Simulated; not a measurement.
Crystal: InP.

```
CELL_PARAMETERS angstrom
4.16811 0.00000 0.00000
-2.08406 3.60969 0.00000
0.00000 0.00000 6.83999
ATOMIC_POSITIONS crystal
In 0.33333 0.66667 0.00020
In 0.66667 0.33333 0.50020
P 0.33333 0.66667 0.37480
P 0.66667 0.33333 0.87480
```

Measurements of this composition are mostly on another form, of space group No. 216.

Base run:

```yaml
Program: an electronic-structure code
Functional: LDA
Potentials_or_basis: built-in PAW
Cutoff: "420 eV (not typed: the program's choice for these potentials)"
k_mesh: 7 × 7 × 4
Occupations: fermi-dirac, width 0.05 eV
Spin: no spin polarisation
```

Its results: band gap on the k mesh 0.42 eV, direct; pressure -2.6 GPa.

Q: After a change of settings the same cell gave: band gap on the k mesh 0.76 eV, direct; pressure 3.0 GPa. Which change was it?
A. functional from LDA to PBEsol
B. functional from LDA to BLYP
C. functional from LDA to revPBE
D. functional from LDA to r2SCAN; cutoff from 420 eV (not typed: the program's choice for these potentials) to 500 eV (not typed: the program's choice for these potentials)

A: C.

revPBE binds less tightly than LDA, so the same cell stands under more pressure.

Caveats: spin-orbit coupling is left out, which moves the levels of the heavy elements; the PAW data sets come from PBE, with cores solved anew for the run's functional, which leaves a small shift of forces and pressure.

Wall-clock times with 4 atoms in the input: PBE single point (4 runs), 3 to 3.7 s each; BLYP band structure, 11 s; revPBE band structure, 13 s; LDA band structure, 14 s; PBEsol band structure, 15 s; r2SCAN band structure, 19 s; LDA band structure with spin-orbit coupling, 77 s. They ran on 2 threads of Intel Xeon at 2.7 GHz. Each time covers all that its run computed. The hosts were shared, and the program was a development build.
